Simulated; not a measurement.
A plane-wave DFT run (scalar-relativistic PAW potentials unless the input names others): input and command.

```yaml
crystal:
  lattice:
    - [3.8482324244, 0.0, 0.0]
    - [0.0, 3.8482324244, 0.0]
    - [0.0, 0.0, 3.8482324244]
  atoms:
    - { symbol: Ca, position: [0.0, 0.0, 0.0] }
    - { symbol: Cd, position: [0.5, 0.5, 0.5] }
basis:
  ecutwfc: 420
kpoints:
  mp_grid: { grid: [12, 12, 12] }
hamiltonian:
  xc: revpbe
scf:
  occupations: { method: gaussian, width: 0.1 }
  mixing: { algorithm: anderson, beta: 0.3, ndim: 2 }
output:
  forces: true
  eigenvalues: true
  stress: true
```

```bash
dft run input.yaml --threads 1 --pin off --max-ram 2560MiB --backend cpu --events-out ev --progress --plain --runs-dir out
```

Abridged log:
```
Basis set: ecut = 420 eV, 1141 PW (Γ), exchange–correlation on 54×54×54 points (8 copies of the dense FFT grid, shifted against one another)
Bands: 19, of which v1, the nominal top of the filled ones, is band 15 counted from 1 (14 counted from 0)
Symmetry: 48 space group operations
k-points: 84 of 1728
SCF iter   1: F=—  HF=-10080.988220 eV  |F-HF|=—  |Δ(HF+E_count)|=         —  Δρ=2.12e-3  dr2=1.94e-3  ethr=1.77e-3  ⟨swp⟩=5.9  Hψ=7961  notcnv=0
SCF iter   2: F=—  HF=-10080.988614 eV  |F-HF|=—  |Δ(HF+E_count)|=   3.93e-4  Δρ=1.29e-3  dr2=7.60e-4  ethr=6.46e-6  ⟨swp⟩=2.3  Hψ=2866  notcnv=0  κ⁻¹=1.0e0(r=1)
SCF iter   3: F=—  HF=-10080.988761 eV  |F-HF|=—  |Δ(HF+E_count)|=   1.48e-4  Δρ=6.11e-4  dr2=2.14e-4  ethr=2.53e-6  ⟨swp⟩=2.0  Hψ=2076  notcnv=0  κ⁻¹=1.0e0(r=1)
SCF iter   4: F=—  HF=-10080.988823 eV  |F-HF|=—  |Δ(HF+E_count)|=   6.13e-5  Δρ=4.08e-4  dr2=1.10e-4  ethr=7.14e-7  ⟨swp⟩=1.0  Hψ=1585  notcnv=0  κ⁻¹=1.0e0(r=1)
SCF iter   5: F=—  HF=-10080.988847 eV  |F-HF|=—  |Δ(HF+E_count)|=   2.47e-5  Δρ=2.08e-4  dr2=2.65e-5  ethr=3.68e-7  ⟨swp⟩=2.0  Hψ=1759  notcnv=0  κ⁻¹=1.0e0(r=1)
SCF iter   6: F=—  HF=-10080.988830 eV  |F-HF|=—  |Δ(HF+E_count)|=   1.69e-5  Δρ=1.61e-4  dr2=7.77e-6  ethr=8.82e-8  ⟨swp⟩=2.4  Hψ=2223  notcnv=0  κ⁻¹=1.0e0(r=1)
SCF iter   7: F=—  HF=-10080.988829 eV  |F-HF|=—  |Δ(HF+E_count)|=   1.85e-6  Δρ=1.28e-4  dr2=3.14e-6  ethr=2.59e-8  ⟨swp⟩=2.4  Hψ=2131  notcnv=0  κ⁻¹=1.0e0(r=1)
SCF iter   8: F=—  HF=-10080.988830 eV  |F-HF|=—  |Δ(HF+E_count)|=   1.16e-6  Δρ=9.33e-5  dr2=1.65e-6  ethr=1.05e-8  ⟨swp⟩=1.6  Hψ=1664  notcnv=0  κ⁻¹=1.0e0(r=1)
SCF iter   9: F=—  HF=-10080.988831 eV  |F-HF|=—  |Δ(HF+E_count)|=   1.36e-6  Δρ=5.46e-5  dr2=8.27e-7  ethr=5.52e-9  ⟨swp⟩=1.8  Hψ=1702  notcnv=0  κ⁻¹=1.0e0(r=1)
SCF iter  10: F=—  HF=-10080.988832 eV  |F-HF|=—  |Δ(HF+E_count)|=   6.14e-7  Δρ=3.13e-5  dr2=4.86e-7  ethr=2.76e-9  ⟨swp⟩=1.8  Hψ=1681  notcnv=0  κ⁻¹=1.0e0(r=1)
SCF iter  11: F=—  HF=-10080.988832 eV  |F-HF|=—  |Δ(HF+E_count)|=   2.59e-7  Δρ=1.86e-5  dr2=2.88e-7  ethr=1.62e-9  ⟨swp⟩=1.8  Hψ=1670  notcnv=0  κ⁻¹=1.0e0(r=1)
SCF iter  12: F=—  HF=-10080.988832 eV  |F-HF|=—  |Δ(HF+E_count)|=   5.09e-8  Δρ=1.58e-5  dr2=1.77e-7  ethr=9.60e-10  ⟨swp⟩=1.0  Hψ=1585  notcnv=0  κ⁻¹=1.0e0(r=1)
SCF iter  13: F=-10080.988832 eV  HF=-10080.988832 eV  |F-HF|=1.66e-8  |Δ(HF+E_count)|=   7.38e-9  Δρ=1.48e-5  dr2=9.19e-8  ethr=3.33e-10  ⟨swp⟩=2.5  Hψ=5046  notcnv=0
SCF 1 converged in 13 iterations: F = -10080.988832 eV  dr2 = 9.19e-8
SCF converged after 13 iterations
Stability not checked: this state was not tested for a lower state beside it, because the mixer in use, unlike msr1, does not test its closes by its own steps (another_mixer; see scf.mixing.algorithm and scf.lower_state_search)
Free energy (F): -10080.988832 eV
Harris-Foulkes:  -10080.988832 eV  (|F-HF|=1.66e-8)
Internal energy: -10080.982210 eV  (E = F + TS)
E sigma→0 (E₀):  -10080.985521 eV
Entropy (-TS):   -0.006622 eV (-3.311 meV/atom)
Fermi energy:    9.252300 eV
--- Forces (eV/Å), atoms counted from 1 ---
  atom   1  Ca     0.00000000     0.00000000     0.00000000
  atom   2  Cd     0.00000000     0.00000000     0.00000000
--- Stress (GPa, compression-positive) ---
        1.270377       0.000000       0.000000
        0.000000       1.270377       0.000000
        0.000000       0.000000       1.270377
  P = ⅓ Tr σ = 1.2704 GPa (12.704 kbar)
```

Apart from outputs and empty bands, the input differs from a reference run on usual settings in hamiltonian.xc: "pbesol" → "revpbe"; scf.mixing.algorithm: not typed → "anderson"; scf.mixing.beta: not typed → 0.3; scf.mixing.ndim: not typed → 2. The reference, at the same geometry (not necessarily relaxed), gave pressure -1.90 GPa, largest force 0.000 eV/Å, no gap on the mesh. This run converged in 13 SCF iterations (reference: 6) with a total energy on another zero, pressure 1.27 GPa, largest force 0.000 eV/Å, no gap on the mesh.

Time: 6.4 s on 1 thread of Arm Neoverse V1, on a shared host, peak memory 0.35 GiB.